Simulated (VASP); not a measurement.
# CsCl (Pm-3m) in VASP: further runs, part 2 of 2

VASP 6.6.1. The steps go on from the part before.

**3. Relaxation of cell and atoms, PBEsol**

This run uses another cell than the first one, of 35.57 Å³/atom, 1.056 times its volume.

INCAR reads:

```
SYSTEM = CsCl
PREC     = Accurate       ! precision mode
ENCUT    = 600            ! plane-wave cutoff, eV
EDIFF    = 1E-6           ! SCF threshold, eV
ISMEAR   = -1             ! smearing method
SIGMA    = 0.01           ! smearing width, eV
LREAL    = .FALSE.        ! projectors in reciprocal space
LASPH    = .TRUE.         ! aspherical terms in the spheres
NELM     = 80             ! most SCF steps
ALGO     = Normal         ! electronic algorithm
ISIF     = 3              ! what is computed and relaxed
LWAVE    = .FALSE.        ! write WAVECAR
LCHARG   = .FALSE.        ! write CHGCAR
GGA      = PS             ! functional
IBRION   = 2              ! ionic algorithm
NSW      = 80             ! ionic steps
EDIFFG   = -0.01          ! ionic threshold
```

KPOINTS reads:

```
regular mesh
0
G
  7 7 7
  0 0 0
```

POSCAR reads:

```
CsCl
1.0
    4.1436983000      0.0000000000      0.0000000000
    0.0000000000      4.1436983000      0.0000000000
    0.0000000000      0.0000000000      4.1436983000
Cs Cl
1 1
Direct
    0.0000000000      0.0000000000      0.0000000000
    0.5000000000      0.5000000000      0.5000000000
```

Potentials or basis: VASP PAW PBE potentials, release 64 (Cs_sv, Cl).

Launch:

```bash
$ cat potpaw_PBE.64/Cs_sv/POTCAR potpaw_PBE.64/Cl/POTCAR > POTCAR
$ mpirun -np 1 vasp_std > vasp.out
```

OUTCAR:

```text
SYSTEM = CsCl
   PREC = Accurate
   ENCUT = 600
   EDIFF = 1E-6
   ISMEAR = -1
   LREAL = .FALSE.
   LASPH = .TRUE.
   NELM = 80
   ISIF = 3
   GGA = PS
   IBRION = 2
   NSW = 80
   EDIFFG = -0.01

 ion  position               nearest neighbor table
   1  0.000  0.000  0.000-
   2  0.500  0.500  0.500-

  LATTYP: Found a simple cubic cell.
 ALAT       =     4.1436983000

  Lattice vectors:

 A1 = (   4.1436983000,   0.0000000000,   0.0000000000)
 A2 = (   0.0000000000,   4.1436983000,   0.0000000000)
 A3 = (   0.0000000000,   0.0000000000,   4.1436983000)

Analysis of symmetry for initial positions (statically):
=====================================================================
 Subroutine PRICEL returns:
 Original cell was already a primitive cell.

 Routine SETGRP: Setting up the symmetry group for a
 simple cubic supercell.

 Subroutine GETGRP returns: Found 48 space group operations
 (whereof 48 operations were pure point group operations)
 out of a pool of 48 trial point group operations.

The static configuration has the point symmetry O_h .

Analysis of symmetry for dynamics (positions and initial velocities):
=====================================================================
 Subroutine PRICEL returns:
 Original cell was already a primitive cell.

 Routine SETGRP: Setting up the symmetry group for a
 simple cubic supercell.

 Subroutine GETGRP returns: Found 48 space group operations
 (whereof 48 operations were pure point group operations)
 out of a pool of 48 trial point group operations.

The dynamic configuration has the point symmetry O_h .

 Subroutine INISYM returns: Found 48 space group operations
 (whereof 48 operations are pure point group operations),
 and found     1 'primitive' translations

[... 101 lines left out ...]
   NUPDOWN=      -1.0000    fix difference up-down
   EMIN   =  10.00;   EMAX   =-10.00  energy-range for DOS
   EFERMI =   0.00;   METHOD = LEGACY
   ISMEAR =    -1;   SIGMA  =   0.01  broadening in eV -4-tet -1-fermi 0-gaus
   EFERMI_NEDOS =   21; number of points for ismear=-14 and -15
   IALGO  =     38    algorithm
   IMIX   =      4    mixing-type and parameters
     AMIX     =   0.40;   BMIX     =  1.00
     AMIX_MAG =   1.60;   BMIX_MAG =  1.00
  volume/ion in A,a.u.               =      35.57       240.07
  Fermi-wavevector in a.u.,A,eV,Ry     =   0.995543  1.881304 13.484814  0.991106
  Thomas-Fermi vector in A             =   2.127570
   LORBIT       =      0    0 simple, 1 ext, 2 COOP (PROOUT), +10 PAW based schemes
   GGA     = PS    functional components
   LHFCALC =     F    Hartree Fock is set to
   AEXX    =    0.0000 exact exchange contribution
   IVDW    =     0    specifies the selected vdW correction
   LEPSILON=     F    determine dielectric tensor
   LRPA    =     F    only Hartree local field effects (RPA)
 conjugate gradient relaxation of ions
 non-spin polarized calculation
  energy-cutoff  :      600.00
  volume of cell :       71.15
 maximum number of plane-waves:      2397
 NGX is ok and might be reduce to    36
   NGX = 17   NGY = 17   NGZ = 17

--------------------------------------- Ionic step        1  -------------------------------------------

 number of electron      15.9999999 magnetization

 Free energy of the ion-electron system (eV)
  ---------------------------------------------------
  ext. energy  EPLUGINS =         0.00000000
  ---------------------------------------------------
  free energy    TOTEN  =        -6.83605234 eV

  energy without entropy =       -6.83605234  energy(sigma->0) =       -6.83605234

------------------------ aborting loop because EDIFF is reached ----------------------------------------

  FORCE on cell =-STRESS in cart. coord.  units (eV):
  Direction    XX          YY          ZZ          XY          YZ          ZX
  --------------------------------------------------------------------------------------
  -------------------------------------------------------------------------------------
  Total       -0.3674554     -0.3674554     -0.3674554     -0.0000000      0.0000000     -0.0000000
  in kB       -8.2746720     -8.2746720     -8.2746720     -0.0000000      0.0000000     -0.0000000
  external PRESSURE =      -8.2746720 kB  Pullay stress =       0.0000000 kB
[... 59 lines left out ...]
--------------------------------------- Ionic step        3  -------------------------------------------

 number of electron      16.0000001 magnetization

 Free energy of the ion-electron system (eV)
  ---------------------------------------------------
  ext. energy  EPLUGINS =         0.00000000
  ---------------------------------------------------
  free energy    TOTEN  =        -6.84558255 eV

  energy without entropy =       -6.84558255  energy(sigma->0) =       -6.84558255

 E-fermi :  -0.0275     XC(G=0):  -8.6361

 val. band max:       -0.2264743869   @ k =   0.0000   0.0000   0.0000
 cond. band min:       4.9756467578   @ k =   0.0000   0.0000   0.0000
 fundamental gap:      5.2021211446
 Fermi energy:        -0.0274959781

 k-point     1 :       0.0000    0.0000    0.0000
  band No.  band energies     occupation
      1     -19.5579      2.00000
      2     -12.4310      2.00000
      3      -6.0025      2.00000
      4      -6.0025      2.00000
      5      -6.0025      2.00000
      6      -0.2265      2.00000
      7      -0.2265      2.00000
      8      -0.2265      2.00000
      9       4.9756      0.00000
     10       4.9961      0.00000
     11       4.9961      0.00000
     12       9.8921      0.00000
[... 312 lines left out ...]
  FREE ENERGIE OF THE ION-ELECTRON SYSTEM (eV)
  ---------------------------------------------------
  free  energy   TOTEN  =        -6.8455825462 eV

  energy  without entropy=       -6.8455825462  energy(sigma->0) =       -6.84558255

 reached required accuracy - stopping structural energy minimisation
```

OSZICAR:

```text
N       E                     dE             d eps       ncg     rms          rms(c)
DAV:   1     0.104169860502E+03    0.10417E+03   -0.76164E+03   480   0.129E+03
DAV:   2     0.428119031919E+00   -0.10374E+03   -0.96887E+02   788   0.194E+02
DAV:   3    -0.711449631675E+01   -0.75426E+01   -0.75150E+01   592   0.608E+01
[... 22 lines left out ...]
DAV:   3    -0.684604508190E+01    0.79520E-02   -0.21485E-02   500   0.911E-01    0.223E-01
DAV:   4    -0.684557853268E+01    0.46655E-03   -0.15775E-03   528   0.264E-01    0.616E-02
DAV:   5    -0.684557847574E+01    0.56941E-07   -0.98879E-05   568   0.693E-02    0.302E-02
DAV:   6    -0.684558211672E+01   -0.36410E-05   -0.64570E-06   548   0.194E-02    0.730E-03
DAV:   7    -0.684558254622E+01   -0.42950E-06   -0.69309E-07   336   0.586E-03
   3 F= -.68455825E+01 E0= -.68455825E+01  d E =-.953021E-02
```

It took 75 s on 1 thread of AMD EPYC 7R13 (Zen 3), shared host; peak memory 0.19 GiB.

What came out:

| Property | Result |
| --- | --- |
| Free energy | -6.8456 eV |
| Relaxed volume | 33.86 Å³/atom |
| Relaxed cell | a = 4.076 Å, b = 4.076 Å, c = 4.076 Å, α = 90.00°, β = 90.00°, γ = 90.00° |
| Space group after relaxing (to 0.05 Å) | Pm-3m (No. 221) |
| Energy gained by relaxing | 4.8 meV/atom |
| Ionic steps | 3 |
| Pressure after relaxing | 0.0 GPa |
| Band gap on the k mesh | 5.20 eV, direct |

The path:
```csv
step,energy change (eV),largest force (eV/Å),pressure (GPa),volume (Å³)
1,0.0000,0.0000,-0.83,71.15
2,-0.0073,0.0000,-0.42,69.27
3,-0.0095,0.0000,-0.02,67.72
```

Final structure:
```yaml
crystal:
  lattice:
    - [4.07607, 0.00000, 0.00000]
    - [0.00000, 4.07607, 0.00000]
    - [0.00000, 0.00000, 4.07607]
  atoms:
    - { symbol: Cs, position: [0.00000, 0.00000, 0.00000] }
    - { symbol: Cl, position: [0.50000, 0.50000, 0.50000] }
```

Caveat: the PAW data sets were made with another functional, which shifts forces and pressure a little; spin-orbit coupling is left out, which moves the levels of the heavy elements; an odd mesh through Γ misses points on the zone boundary, where band edges often lie.
